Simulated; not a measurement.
# Metals for narrow interconnects: the product ρλ

Plane-wave DFT, PBE, scalar-relativistic PAW potentials, cutoff 420 eV, no spin-orbit coupling; no spin polarisation. Relaxed crystals; Boltzmann transport at 300 K with one relaxation time τ for all states, on bands interpolated from the mesh shown (Fermi–Dirac smearing 0.15 eV in the self-consistent run).

| metal | k mesh | σ/τ xx, yy, zz (10²⁰ Ω⁻¹ m⁻¹ s⁻¹) | N(E_F) (states eV⁻¹ nm⁻³, both spins) |
| --- | --- | --- | --- |
| Ti₂AlC (P6_3/mmc) | 12×12×4 | 3.88, 3.88, 0.88 | 23.4 |
| Ir (Fm-3m) | 20×20×20 | 22.11, 22.11, 22.11 | 64.7 |
| TiAl (P4/mmm) | 14×14×10 | 5.06, 5.06, 4.10 | 54.6 |
| ZrS (Fm-3m) | 14×14×14 | 15.79, 15.79, 15.79 | 37.5 |

Task: Get the Fermi velocity and ρλ of each, along its best-conducting axis, without knowing τ.

Result: The trace of σ/τ is e²N(E_F)⟨v²⟩, which gives the root mean square velocity. With ρ = 1/((σ/τ)τ) and λ = vτ the time drops out: ρλ = v/(σ/τ).
```csv
metal,v (10⁵ m/s),ρλ (10⁻¹⁶ Ω m²)
Ir (Fm-3m),8.00,3.6
ZrS (Fm-3m),8.88,5.6
TiAl (P4/mmm),4.03,8.0
Ti₂AlC (P6_3/mmc),4.80,12.4
```

ρλ measures the inverse of the Fermi surface's area in k space (1/(ρλ) = e²S_F/(12π³ħ) for an isotropic metal), not the velocity: slow d electrons on a large surface can match fast s electrons. Copper's value in the literature is about 6.7×10⁻¹⁶ Ω m².

Task: How much resistivity do surfaces and grain boundaries add in a square wire 10 nm wide, with diffuse surfaces, grains as wide as the wire and a reflection coefficient of 0.3?

Result: In the common approximations to Fuchs–Sondheimer and Mayadas–Shatzkes, Δρ = ρλ [3(1 − p)/(4d) + 3R/(2D(1 − R))], with specularity p = 0, R = 0.3, and width d and grain size D both 10 nm, so Δρ = ρλ × 1.39×10⁸ m⁻¹: Ir (Fm-3m) 5.0 μΩ cm, ZrS (Fm-3m) 7.8 μΩ cm, TiAl (P4/mmm) 11.1 μΩ cm, Ti₂AlC (P6_3/mmc) 17.2 μΩ cm. The rise is smallest in Ir (Fm-3m). The wire's resistivity is this plus the bulk value, which needs phonon and disorder scattering and wasn't computed, so a small ρλ is needed but not enough: a wire metal must also be stable, stay ordered and resist electromigration and oxidation. One τ for all states gives, as a rule, a lower ρλ than one λ would, by some tens of per cent where velocities vary over the Fermi surface, which flatters d metals against copper, and the values hang on the mesh; the best axis of an anisotropic metal needs oriented grains, and the mean velocity understates λ along it.

Spin-orbit coupling, left out, matters for the members with heavy elements.

Cost: about 23 core-minutes for the runs cited, on Arm Neoverse V2, Intel Xeon 6975P-C (Granite Rapids), AMD EPYC 7R43 (Zen 3) and other processors (shared hosts).